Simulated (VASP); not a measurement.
SrAlSi:

```
Sr Al Si
1.0
     4.24978    0.00000    0.00000
    -2.12489    3.68042    0.00000
     0.00000    0.00000    4.77950
Sr Al Si
1 1 1
Cartesian
  0.0000 0.0000 0.0000
  2.1249 1.2268 2.3897
  0.0000 2.4536 2.3897
```

Measurements of this composition are mostly on another form, of space group No. 191.

```yaml
Program: VASP 6.6.1
Task: relaxation of cell and atoms
Functional: PBEsol
Potentials_or_basis: VASP PAW PBE potentials, release 64 (Sr_sv, Al, Si)
Cutoff: 600 eV
k_mesh: 12 × 12 × 10
Occupations: gaussian, width 0.1 eV
Spin: no spin polarisation
```

At the start: pressure -1.2 GPa; volume 24.92 Å³/atom.

**Question.** How do energy, volume and symmetry change on relaxing?

**Answer.** Over 5 steps the energy falls by 4.8 meV/atom and the volume is 24.14 Å³/atom (-3.1 %); space group P-6m2 (No. 187, to 0.05 Å).

The path:
```
step  energy change (eV)  largest force (eV/Å)  pressure (GPa)  volume (Å³)
   1              0.0000                0.0000           -1.22        74.76
   2             -0.0105                0.0000            0.17        72.72
   3             -0.0106                0.0000            0.30        72.53
   4             -0.0141                0.0000            0.09        72.46
   5             -0.0144                0.0000            0.01        72.43
```

Final structure:
```
Sr Al Si
1.0
     4.24471    0.00000    0.00000
    -2.12235    3.67603    0.00000
     0.00000    0.00000    4.64191
Sr Al Si
1 1 1
Direct
  0.00000 0.00000 0.00000
  0.66667 0.33333 0.50000
  0.33333 0.66667 0.50000
```

Caveat: the PAW data sets were made with another functional, which shifts forces and pressure a little.

The PBEsol cell relaxation behind this (3 atoms in its input) needed 8.6 min of wall time on one MPI rank of AMD EPYC 7R13 (Zen 3). The command was `mpirun -np 1 vasp_std > vasp.out`. The host was shared with other jobs, which can slow a run.
